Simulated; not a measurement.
# Random displacements in AlGaN2

The calculation used DFT LDA, scalar-relativistic, plane waves, PAW. Cutoff 420 eV, Γ-centred 8×8×6 k-points, Gaussian smearing of 0.05 eV. No spin polarisation. Energies are free energies at this smearing, counted from the undisturbed cell; pressure is positive in compression.

Zero of the scan (as given, not relaxed at this level, and it needn't be the usual structure):

```
Al Ga N
1.0
     3.14088    0.00000    0.00000
     0.00000    3.14088    0.00000
     0.00000    0.00000    4.42384
Al Ga N
1 1 2
Direct
  0.50000 0.50000 0.50000
  0.00000 0.00000 0.00000
  0.50000 0.00000 0.73826
  0.00000 0.50000 0.26174
```

The atoms are displaced (Å, in the unstrained cell):

| atom | ux | uy | uz |
| --- | --- | --- | --- |
| Al1 | -0.173 | 0.127 | -0.130 |
| Ga2 | 0.158 | -0.160 | -0.176 |
| N3 | -0.208 | 0.068 | 0.140 |
| N4 | 0.223 | -0.034 | 0.166 |

The cell is not strained.

Question: What are the energy change, the stress and the forces?

Answer: ΔE = 1733.2 meV/atom; stress (xx, yy, zz, yz, xz, xy; compression positive) (112.51, -9.03, 48.52, 0.94, 8.73, 22.64) GPa; gap on the mesh 2.36 eV.
```tsv
atom	Fx (eV/Å)	Fy	Fz
Al1	19.10	1.46	12.52
Ga2	-14.23	-1.73	10.98
N3	15.08	1.88	-10.46
N4	-19.96	-1.61	-13.05
```

Cost: 1 run of about 0.083 core-minutes, on AMD EPYC 9R45 (Zen 5) (shared hosts).